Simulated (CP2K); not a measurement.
**Nb3Si under changes of volume**

One of the cells (18.788 Å³/atom); the others are scaled copies at fixed shape and fractional positions:

```xyz
4
Lattice="4.2200 0.0000 0.0000 0.0000 4.2200 0.0000 0.0000 0.0000 4.2200" Properties=species:S:1:pos:R:3 pbc="T T T"
Nb    2.1100    2.1100    0.0000
Nb    2.1100    0.0000    2.1100
Nb    0.0000    2.1100    2.1100
Si    0.0000    0.0000    0.0000
```

| Property | Result |
| --- | --- |
| Program | CP2K 2026.2 |
| Functional | LDA |
| Potentials or basis | GTH_POTENTIALS Nb GTH-PADE-q13, Si GTH-PADE-q4; TZVP-MOLOPT-PBE-GTH basis |
| Density cutoff | 6123 eV |
| k mesh | 6 × 6 × 6 |
| Occupations | fermi-dirac, width 0.05 eV |
| Spin | no spin polarisation |

```tsv
volume (Å³/atom)	energy over the lowest point (meV/atom)	pressure (GPa)
17.661	0.00	-15.9
18.036	40.69	-18.7
18.412	87.51	-21.1
18.788	139.78	-23.3
19.164	196.86	-25.2
19.539	258.16	-26.9
19.915	?	?
```

Question: What does the run at 19.915 Å³/atom give?

Answer: Energy over the lowest point 323.19 meV/atom; pressure -28.4 GPa.

Worked out: A Birch-Murnaghan fit of order 3 (a polynomial in V^(-2/3)) to the other rows has no minimum within the range. 

Energies are extrapolated to zero smearing.

Caveats: the basis of atomic orbitals isn't converged, which shifts pressures, moduli and gaps.

Run times: 7 timed runs behind this (LDA single point; inputs of 4 atoms) took 23 to 40 s of wall time each (median 36 s), on 2 MPI ranks of Intel Xeon 6975P-C (Granite Rapids). Launch command: `OMP_NUM_THREADS=1 mpirun -n 2 cp2k.psmp -i nb3si_eos.inp -o nb3si_eos.out`. The hosts were shared with other jobs, which can slow a run.
